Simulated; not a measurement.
# ScBi: convergence with k mesh

Crystal: ScBi.

```
CELL_PARAMETERS angstrom
0.00000 3.01210 3.01210
3.01210 0.00000 3.01210
3.01210 3.01210 0.00000
ATOMIC_POSITIONS crystal
Bi 0.00000 0.00000 0.00000
Sc 0.50000 0.50000 0.50000
```

The cell comes from a database or a generator and needn't be the stable form of this composition.

```yaml
Program: an electronic-structure code
Task: convergence study
Functional: PBE
Potentials_or_basis: PseudoDojo standard (PBE files)
Cutoff: 1061 eV
Density_cutoff: 4245 eV
k_mesh: 3 × 3 × 3
Occupations: methfessel-paxton, width 0.1 eV
Spin: no spin polarisation
```

These are the settings of the first run; the series varies k mesh, with any setting tied to it.

Hardware: 2 threads of Arm Neoverse V2, with other jobs on the host.

**Question.** The values tried are 3 × 3 × 3, 4 × 4 × 4, 5 × 5 × 5, 6 × 6 × 6, 7 × 7 × 7, 9 × 9 × 9, 11 × 11 × 11, 13 × 13 × 13, loosest first. From which on does the pressure stay within 0.1 GPa of the tightest run that finished?

**Answer.** From 4 × 4 × 4 on.

| k mesh | energy less the tightest run, at zero smearing (meV/atom) | pressure (GPa) | SCF cycles | CPU time (s) | peak memory (GiB) |
| --- | --- | --- | --- | --- | --- |
| 3 × 3 × 3 | 89.42 | 0.39 | 9 | 1.1 | 0.32 |
| 4 × 4 × 4 | 14.20 | 0.26 | 9 | 2.1 | 0.34 |
| 5 × 5 × 5 | 7.38 | 0.27 | 8 | 1.8 | 0.34 |
| 6 × 6 × 6 | 3.64 | 0.22 | 9 | 3.5 | 0.38 |
| 7 × 7 × 7 | 1.80 | 0.21 | 9 | 4.2 | 0.39 |
| 9 × 9 × 9 | 0.71 | 0.17 | 9 | 7.2 | 0.41 |
| 11 × 11 × 11 | -0.82 | 0.16 | 8 | 8.1 | 0.45 |
| 13 × 13 × 13 | 0.00 | 0.17 | 8 | 12 | 0.49 |

Against the tightest run, the energy stays within 1 meV/atom from 9 × 9 × 9 on. Meshes of other sizes hit other points, so gaps and Fermi surfaces needn't settle smoothly. The tightest run that finished is the yardstick and may itself not be fully converged.

Caveat, for the tightest run too: spin-orbit coupling is left out, which moves the levels of the heavy elements.
